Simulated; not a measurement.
Geometry optimisation: input, command and trajectory.

```yaml
crystal:
  lattice:
    - [4.8891362646, 0.0, 0.0]
    - [-2.4445681323, 4.2341162077, 0.0]
    - [0.0, 0.0, 3.9205845137]
  atoms:
    - { symbol: Co, position: [0.8386576247, 0.6773152493, 0.25], spin: 0.35 }
    - { symbol: Co, position: [0.1613423753, 0.8386576247, 0.75], spin: 0.35 }
    - { symbol: Co, position: [0.3226847507, 0.1613423753, 0.25], spin: 0.35 }
    - { symbol: Co, position: [0.1613423753, 0.3226847507, 0.75], spin: 0.35 }
    - { symbol: Co, position: [0.8386576247, 0.1613423753, 0.25], spin: 0.35 }
    - { symbol: Co, position: [0.6773152493, 0.8386576247, 0.75], spin: 0.35 }
    - { symbol: W, position: [0.3333333333, 0.6666666667, 0.25] }
    - { symbol: W, position: [0.6666666667, 0.3333333333, 0.75] }
basis:
  ecutwfc: 420
kpoints:
  mp_grid: { grid: [12, 12, 10] }
hamiltonian:
  xc: pbesol
scf:
  occupations: { method: gaussian, width: 0.1 }
output:
  forces: true
  stress: true
  eigenvalues: true
  populations: true
magnetization:
  spin_polarized: true
relax:
  adjacent_minimum: "off"
  f_tol: 0.01
  max_steps: 30
  cell: { stress_tol: 0.1, fix: [volume] }
```

```bash
dft run input.yaml --threads 2 --pin off --max-ram 5120MiB --backend cpu --events-out ev --progress --plain --runs-dir out
```

These are results of DFT PBEsol, scalar-relativistic, plane waves, PAW, not measurements.

The volume is held at 0.91 times that of the relaxed cell.

Of 4 frames 3 are shown, positions in Å and forces in eV/Å; the SCF threshold varies from step to step. Steps run on the plane waves of an earlier cell, with a Pulay correction in the pressure. The basis is chosen afresh for the last frame, the zero of the energies, and at times for earlier ones too; energy and pressure can step there, also at an unchanged geometry. Where two frames share a geometry here, they differ by under 2 meV/atom and 0.3 GPa.

```xyz
8
Lattice="4.8891 0.0000 0.0000 -2.4446 4.2341 0.0000 0.0000 0.0000 3.9206" Properties=species:S:1:pos:R:3:forces:R:3 pbc="T T T" step=1 free_energy_over_end_meV_per_atom=0.02 pressure_GPa=35.76
Co    2.4446    2.8678    0.9801    0.0000    0.0397    0.0000
Co   -1.2613    3.5510    2.9404   -0.0344    0.0198    0.0000
Co    1.1832    0.6831    0.9801   -0.0344   -0.0198    0.0000
Co    0.0000    1.3663    2.9404    0.0000   -0.0397    0.0000
Co    3.7059    0.6831    0.9801    0.0344   -0.0198    0.0000
Co    1.2613    3.5510    2.9404    0.0344    0.0198    0.0000
W     0.0000    2.8227    0.9801    0.0000    0.0000    0.0000
W     2.4446    1.4114    2.9404    0.0000    0.0000    0.0000
8
Lattice="4.8891 0.0000 0.0000 -2.4446 4.2341 0.0000 0.0000 0.0000 3.9206" Properties=species:S:1:pos:R:3:forces:R:3 pbc="T T T" step=2 free_energy_over_end_meV_per_atom=0.01 pressure_GPa=35.75
Co    2.4446    2.8684    0.9802    0.0000    0.0215    0.0000
Co   -1.2619    3.5513    2.9405   -0.0186    0.0107    0.0000
Co    1.1827    0.6828    0.9802   -0.0186   -0.0107    0.0000
Co    0.0000    1.3656    2.9405    0.0000   -0.0215    0.0000
Co    3.7064    0.6828    0.9802    0.0186   -0.0107    0.0000
Co    1.2619    3.5513    2.9405    0.0186    0.0107    0.0000
W     0.0000    2.8227    0.9802    0.0000    0.0000    0.0000
W     2.4446    1.4114    2.9405    0.0000    0.0000    0.0000
8
Lattice="4.8892 0.0000 0.0000 -2.4446 4.2342 0.0000 0.0000 0.0000 3.9205" Properties=species:S:1:pos:R:3:forces:R:3 pbc="T T T" step=4 free_energy_over_end_meV_per_atom=0.00 pressure_GPa=35.74
Co    2.4446    2.8693    0.9801    0.0000   -0.0001    0.0000
Co   -1.2625    3.5517    2.9404    0.0001   -0.0001    0.0000
Co    1.1820    0.6825    0.9801    0.0001    0.0001    0.0000
Co    0.0000    1.3649    2.9404    0.0000    0.0001    0.0000
Co    3.7071    0.6825    0.9801   -0.0001    0.0001    0.0000
Co    1.2625    3.5517    2.9404   -0.0001   -0.0001    0.0000
W     0.0000    2.8228    0.9801    0.0000    0.0000    0.0000
W     2.4446    1.4114    2.9404    0.0000    0.0000    0.0000
```

It took 2.1 min on 2 threads of AMD EPYC 9R45 96-Core Processor (Zen 5) (shared host), peak memory 1.3 GiB.

Spin-orbit coupling is left out, which matters for the bands of heavy elements.